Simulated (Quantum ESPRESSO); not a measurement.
GeSe:

```xyz
2
Lattice="0.0000 2.8085 2.8085 2.8085 0.0000 2.8085 2.8085 2.8085 0.0000" Properties=species:S:1:pos:R:3 pbc="T T T"
Se    2.8085    2.8085    2.8085
Ge    0.0000    0.0000    0.0000
```

Measurements of this composition are mostly on another form, of space group No. 62.

Base run:

| Property | Result |
| --- | --- |
| Program | Quantum ESPRESSO 7.5 |
| Functional | PBE0 |
| Potentials or basis | SG15 PBE 1.2 |
| Cutoff | 952 eV |
| Density cutoff | 3810 eV |
| k mesh | 6 × 6 × 6 |
| Occupations | fermi-dirac, width 0.05 eV |
| Spin | no spin polarisation |

Its results: band gap on the k mesh 0.62 eV, direct.

**Question.** The run is repeated on the same cell with these changes: functional from PBE0 to PBE; q mesh for exact exchange from 6 × 6 × 6 to none. What comes out?

**Answer.** Band gap on the k mesh 0.14 eV, direct.

A k mesh can miss the band edges.

Wall time of the runs with 2 atoms in the input: PBE single point, 4.3 s; PBE0 single point, 15 min. They ran on 4 MPI ranks of AMD EPYC 7R43 (Zen 3). The times give a sense of scale, and aren't a controlled comparison. The hosts were shared, so the times are rough.
